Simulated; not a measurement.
## What moves the pressure of BP?

```xyz
2
Lattice="0.0000 2.2690 2.2690 2.2690 0.0000 2.2690 2.2690 2.2690 0.0000" Properties=species:S:1:pos:R:3 pbc="T T T"
B     0.0000    0.0000    0.0000
P     3.4035    3.4035    3.4035
```

Atoms are numbered in the order listed.

The cell is COD entry 9008835, as deposited and not checked against the literature; nothing was relaxed.

These are results of an electronic-structure code, DFT, PBE, all-electron LAPW, scalar-relativistic, not measurements.

Numerical set-up: a Γ-centred 12×12×12 k mesh, Fermi–Dirac smearing of 0.08 eV, basis error target 0.5 meV/atom, no spin polarisation.

In this reference run the pressure is 1.1 GPa (positive in compression). Each change below is made alone, on the same k mesh, with fractional coordinates held unless an atom is moved; x, y and z are the Cartesian axes.

(1) One change shifts the pressure by +4.4 GPa. Which?
A. x and y strained by -4 %, z held
B. atom 1 (B) moved by (0.0173, 0.0173, 0.0173) Å
C. volume scaled by 0.975
D. volume scaled by 1.025

## Answers

(1) C. The others give: atom 1 (B) moved by (0.0173, 0.0173, 0.0173) Å, +0.1 GPa; x and y strained by -4 %, z held, +15.7 GPa; volume scaled by 1.025, -3.9 GPa.

Timing: 5 timed runs behind this (inputs of 2 atoms) took 10 to 49 s of wall time each (median 14 s), on one thread (processor not recorded). The program was a development build.
